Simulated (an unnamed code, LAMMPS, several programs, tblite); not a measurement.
Energy against volume for CdTe (P6_3mc) from a database structure, at fixed shape and fractional coordinates, computed by several methods (PBE and r2SCAN, where shown, with plane waves in the unnamed code); the cell shown is that of r2SCAN. With free coordinates or axes held, a curve is too stiff, and on another method's shape its minimum isn't the method's own volume. It is hexagonal, P6_3mc (No. 186); conventional cell a = 4.634 Å, c = 7.596 Å, 35.32 Å³ an atom. Around Cd lie 4 Te at 2.84 Å; around Te lie 4 Cd at 2.84 Å. No spin polarisation and no zero-point or thermal motion. Energies count from each curve's lowest point; fits are third-order Birch-Murnaghan.

```yaml
crystal:
  lattice:
    - [4.63409, 0.00000, 0.00000]
    - [-2.31704, 4.01324, 0.00000]
    - [0.00000, 0.00000, 7.59630]
  atoms:
    - { symbol: Cd, position: [0.33333, 0.66667, 0.00027] }
    - { symbol: Cd, position: [0.66667, 0.33333, 0.50027] }
    - { symbol: Te, position: [0.33333, 0.66667, 0.37473] }
    - { symbol: Te, position: [0.66667, 0.33333, 0.87473] }
```

light PBE (260 eV and a coarse mesh), on the shape of the cell shown:
```
V (Å³/atom)  E (meV/atom)
     32.493         88.68
     33.906         62.30
     35.318         34.60
     36.731          0.00
     38.144          0.28
     39.557         34.66
```
The points scatter about the fit by more than 0.3 meV an atom, since at so low a cutoff the number of plane waves jumps with the volume, so no fit is quoted.

GFN1-xTB (tblite), on the shape of the cell shown, as a cluster of 72 atoms at the zone centre:
```
V (Å³/atom)  E (meV/atom)
     31.080        161.69
     33.199         62.45
     35.318         11.11
     37.437          0.00
     39.557         18.58
```
This method gives a far smaller gap than DFT in a full basis, or none.
V₀ = 37.12 Å³ an atom and B₀ = 42 GPa.

PBE, on the shape of its own relaxed cell:
```csv
V (Å³/atom),E (meV/atom)
34.121,15.69
35.210,3.60
36.299,0.00
37.388,3.51
38.477,13.02
```
V₀ = 36.27 Å³ an atom and B₀ = 35 GPa.

Question: GFN2-xTB (tblite), on the shape of the cell shown, as a cluster of 72 atoms at the zone centre, gives

| V (Å³/atom) | E (meV/atom) |
| --- | --- |
| 31.080 | 166.41 |
| 33.199 | 67.90 |
| 35.318 | 16.80 |
| 37.437 | 0.00 |
| 39.557 | 7.71 |

What equilibrium volume and bulk modulus follow?

Answer: V₀ = 37.72 Å³ an atom and B₀ = 31 GPa.

CdTe.bop.table (LAMMPS), on the shape of its own relaxed cell:
```tsv
V (Å³/atom)	E (meV/atom)
37.418	18.71
38.613	4.42
39.807	0.00
41.001	3.97
42.195	15.07
```
V₀ = 39.81 Å³ an atom and B₀ = 37 GPa.

No spin-orbit coupling is included; it can move band edges with weight on the heavy atoms by tenths of an eV.

Wall-clock times, where recorded: PBE single point in the unnamed code (11 runs, 4 atoms), 0.88 to 6 s each on 2 threads. They ran on Arm Neoverse V2. Each time covers all that its run computed. The hosts were shared, so the times are rough. The unnamed code was a development build.
